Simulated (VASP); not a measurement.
BaMoO3:

```
CELL_PARAMETERS angstrom
4.04840 0.00000 0.00000
0.00000 4.04840 0.00000
0.00000 0.00000 4.04840
ATOMIC_POSITIONS crystal
Ba 0.50000 0.50000 0.50000
Mo 0.00000 0.00000 0.00000
O 0.50000 0.00000 0.00000
O 0.00000 0.00000 0.50000
O 0.00000 0.50000 0.00000
```

The cell comes from a database or a generator and needn't be the stable form of this composition.

```yaml
Program: VASP 6.6.1
Task: single point
Functional: PBE
Potentials_or_basis: VASP PAW PBE potentials, release 64 (Ba_sv, Mo_sv, O)
Cutoff: 520 eV
k_mesh: 7 × 7 × 7
Occupations: fermi-dirac, width 0.05 eV
Spin: no spin polarisation
```

On this cell: pressure 3.4 GPa; largest force zero by symmetry; band gap on the k mesh none (metal or under the smearing width).

The same run follows on a disturbed copy (atoms moved at random, drawn with an rms of 0.05 Å):

```
CELL_PARAMETERS angstrom
4.04840 0.00000 0.00000
0.00000 4.04840 0.00000
0.00000 0.00000 4.04840
ATOMIC_POSITIONS crystal
Ba 0.50001 0.50478 0.49917
Mo 0.00153 0.99885 0.00748
O 0.50569 0.99707 0.01153
O 0.01062 0.99137 0.49225
O 0.00445 0.51051 0.01033
```

Problem. What changes?

Solution. The energy (extrapolated to zero smearing) moves by +13.8 meV/atom; pressure 4.1 GPa; largest force 1.058 eV/Å; band gap on the k mesh none (metal or under the smearing width).

Forces on the atoms (eV/Å):
```
Ba   0.089 -0.151  0.188
Mo   0.343  0.356 -0.563
O   -0.126  0.203 -0.309
O   -0.241  0.367  0.963
O   -0.065 -0.774 -0.278
```

Stress tensor (GPa, compression positive):
```
 3.83 -0.06  0.02
-0.06  4.13  0.03
 0.02  0.03  4.48
```

Of two timed runs behind this (PBE single point; inputs of 5 atoms), the shorter needed 31 s of wall time and the longer 4 min, on one MPI rank of AMD EPYC 7R13 (Zen 3). Launch command: `mpirun -np 1 vasp_std > vasp.out`. The hosts were shared with other jobs, which can slow a run.
